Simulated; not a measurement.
**Mn3Al: a faulty run and its cure**

Intended: Mn3Al, PBEsol, plane waves and PAW. The input:

```yaml
crystal:
  lattice:
    - [0.0, 2.858028, 2.858028]
    - [2.858028, 0.0, 2.858028]
    - [2.858028, 2.858028, 0.0]
  atoms:
    - { symbol: Mn, position: [0.75, 0.75, 0.75], spin: -1.26 }
    - { symbol: Mn, position: [0.25, 0.25, 0.25], spin: -1.26 }
    - { symbol: Mn, position: [0.0, 0.0, 0.0], spin: 2.54 }
    - { symbol: Al, position: [0.5, 0.5, 0.5] }
basis:
  ecutwfc: 420
kpoints:
  mp_grid: { grid: [12, 12, 12] }
hamiltonian:
  xc: pbesol
scf:
  occupations: { method: gaussian, width: 0.1 }
  n_extra_bands: 0
output:
  forces: true
  stress: true
  eigenvalues: true
  populations: true
magnetization:
  spin_polarized: true
```

Command:

```bash
dft run input.yaml --threads 1 --pin off --max-ram 2560MiB --backend cpu --events-out ev --progress --plain --runs-dir out
```

From the log:

```text
Error: inconsistent input (scf.n_extra_bands): n_bands = 24 cannot host the net starting moment |Σ_I m_I| = 0.0200 μB: with N_el = 48 the majority spin channel must hold (N_el + |M|)/2 = 24.0100 electrons at no more than one per band — at least 25 bands (24 bands cap the reachable moment at 2·n_bands − N_el = 0.0000 μB); raise scf.n_extra_bands until at least 25 bands are solved (omitted, it auto-derives to 32)
```

Question: Name the fault and the cure.

Answer: The fault is too few bands for the starting moment. The majority spin channel needs (N + |M|)/2 bands for N electrons and a moment M. The cure is more bands.

Fix (which also takes the starting moments of the reference run):

```diff
 crystal:
   atoms:
-    - { symbol: Mn, position: [0.75, 0.75, 0.75], spin: -1.26 }
-    - { symbol: Mn, position: [0.25, 0.25, 0.25], spin: -1.26 }
-    - { symbol: Mn, position: [0.0, 0.0, 0.0], spin: 2.54 }
+    - { symbol: Mn, position: [0.75, 0.75, 0.75], spin: 1.05 }
+    - { symbol: Mn, position: [0.25, 0.25, 0.25], spin: 1.05 }
+    - { symbol: Mn, position: [0.0, 0.0, 0.0], spin: 0.97 }
 scf:
-  n_extra_bands: 0
```

Result of the mended run: no gap, a pressure of -2.70 GPa.

The mended run took 110 s on 1 thread of Intel(R) Xeon(R) Platinum 8259CL CPU @ 2.50GHz (Skylake/Cascade Lake), with other jobs on the host, peak memory 0.87 GiB.